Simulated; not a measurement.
The system is CuPd (Skaergaardite).

```
CELL_PARAMETERS angstrom
2.98800 0.00000 0.00000
0.00000 2.98800 0.00000
0.00000 0.00000 2.98800
ATOMIC_POSITIONS crystal
Pd 0.50000 0.50000 0.50000
Cu 0.00000 0.00000 0.00000
```

| Quantity | Value |
| --- | --- |
| Program | unnamed code |
| Task | single point |
| Functional | PBEsol |
| Potentials or basis | built-in PAW |
| Cutoff | 420 eV (not typed: the program's choice for these potentials) |
| k mesh | 9 × 9 × 9 |
| Occupations | fermi-dirac, width 0.05 eV |
| Spin | no spin polarisation |

On this cell: pressure -4.5 GPa; largest force zero by symmetry; band gap on the k mesh none (metal or under the smearing width).

The same run follows on a disturbed copy (atoms moved at random, drawn with an rms of 0.05 Å):

```xyz
2
Lattice="2.9880 0.0000 0.0000 0.0000 2.9880 0.0000 0.0000 0.0000 2.9880" Properties=species:S:1:pos:R:3 pbc="T T T"
Pd    1.4926    1.4621    1.5148
Cu   -0.0417   -0.0369   -0.0162
```

Q: What does the disturbed cell give?

A: The energy (extrapolated to zero smearing) moves by +4.8 meV/atom; pressure -4.3 GPa; largest force 0.354 eV/Å; band gap on the k mesh none (metal or under the smearing width).

Forces in eV/Å, atoms in the order of the input:
```
Pd  -0.260 -0.033 -0.239
Cu   0.260  0.033  0.239
```

Stress tensor (GPa, compression positive):
```
-4.36  0.03  0.21
 0.03 -4.22  0.03
 0.21  0.03 -4.34
```

Caveats: the PAW data sets come from PBE, with cores solved anew for the run's functional, which leaves a small shift of forces and pressure.

Time and hardware: of two timed runs behind this (PBEsol single point; inputs of 2 atoms), the shorter took 2.7 s of wall time and the longer 37 s, on one thread of Intel Xeon at 2.3 GHz. Launch command: `dft run input.yaml --threads 1 --pin off --max-ram 3584MiB --backend cpu --events-out ev --progress --plain --runs-dir out`. The hosts were shared with other jobs. The program was a development build.
